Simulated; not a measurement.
The system is In2Au.

```
Au In
1.0
     0.00000    3.25100    3.25100
     3.25100    0.00000    3.25100
     3.25100    3.25100    0.00000
Au In
1 2
Direct
  0.00000 0.00000 0.00000
  0.75000 0.75000 0.75000
  0.25000 0.25000 0.25000
```

Program: an electronic-structure code. Alike in all runs: potentials or basis built-in PAW; no spin polarisation; cell as given; k mesh 4 × 4 × 4; smearing fermi-dirac 0.05 eV; the mesh is coarse, so values aren't converged.

Problem. Order these runs on this cell by their pressure, lowest first.
A. level HF; cutoff (eV) 420
B. level r2SCANh; cutoff (eV) 500
C. level HSEsol; cutoff (eV) 420; points for each segment of the path 4

Solution. C (0.1 GPa), B (2.1 GPa), A (9.3 GPa).

Caveats: all runs use coarse meshes; the PAW data sets come from PBE, with cores solved anew for the run's functional, which leaves a small shift of forces and pressure; the thresholds are loose for stress.

Time and hardware: 3 timed runs behind this (inputs of 3 atoms) needed 11 s to 1.7 min of wall time each, on 2 threads of various AMD EPYC and Intel Xeon processors. The hosts were shared with other jobs. The program was a development build.
